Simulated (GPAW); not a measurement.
Runs of GPAW 26.7.0 on TlBi2. The structure is hexagonal, space group P6/mmm (No. 191). The conventional cell has a = 5.709 Å, b = 5.709 Å, c = 3.394 Å, α = 90.00°, β = 90.00°, γ = 120.00°. Around Bi (site symmetry -6m2) lie 5 Bi at 3.30 to 3.39 Å and 6 Tl at 3.71 Å. Around Tl (site symmetry 6/mmm) lie 2 Tl at 3.39 Å and 12 Bi at 3.71 Å. The cell is a database's computed one.

```csv
task,level,potentials or basis,spin,k mesh,smearing,band path,band points,eigensolver,spin axis theta (degrees),spin axis phi (degrees),pressure (GPa)
single point,PBE,"GPAW PAW data sets (gpaw-data 1.2.1), pw",off,6 × 6 × 8,gaussian 0.011 eV,-,-,-,-,-,(b)
band structure,revPBE,"the program's PAW data sets (release 1.2.1) made for this functional, pw",off,6 × 6 × 8,fermi-dirac 0.05 eV,"GMKGALHA,LM,KH",60,-,-,-,1.7
band structure,BLYP,"PAW data sets generated in the run's folder for this functional, pw",off,6 × 6 × 8,fermi-dirac 0.05 eV,"GMKGALHA,LM,KH",100,davidson,-,-,4.3
band structure,RPBE,"the program's PAW data sets (release 1.2.1) made for this functional, pw",off,6 × 6 × 8,fermi-dirac 0.05 eV,"GMKGALHA,LM,KH",80,-,-,-,2.2
band structure,PBEsol,"PAW data sets generated in the run's folder for this functional, pw","SOC, no magnetisation",5 × 5 × 6,fermi-dirac 0.05 eV,"GMKGALHA,LM,KH",60,-,90,45,(a)
```

Alike in all rows: cell as given; cutoff (eV) 600.

Task: Estimate the missing entries.

Result: (a) -2.1; (b) 0.6.

Caveats: spin-orbit coupling was added after a scalar SCF, so levels and gaps hold it while energy, forces, pressure and moments don't (some runs).

Wall-clock times with 3 atoms in the input: PBE single point, 61 s; PBEsol band structure, 2.1 min; revPBE band structure, 2.5 min; RPBE band structure, 3 min; BLYP band structure, 4.3 min. They ran on one thread of Arm Neoverse V1 or Arm Neoverse V2. The times give a sense of scale, and aren't a controlled comparison. The hosts were shared with other jobs, which can slow a run.
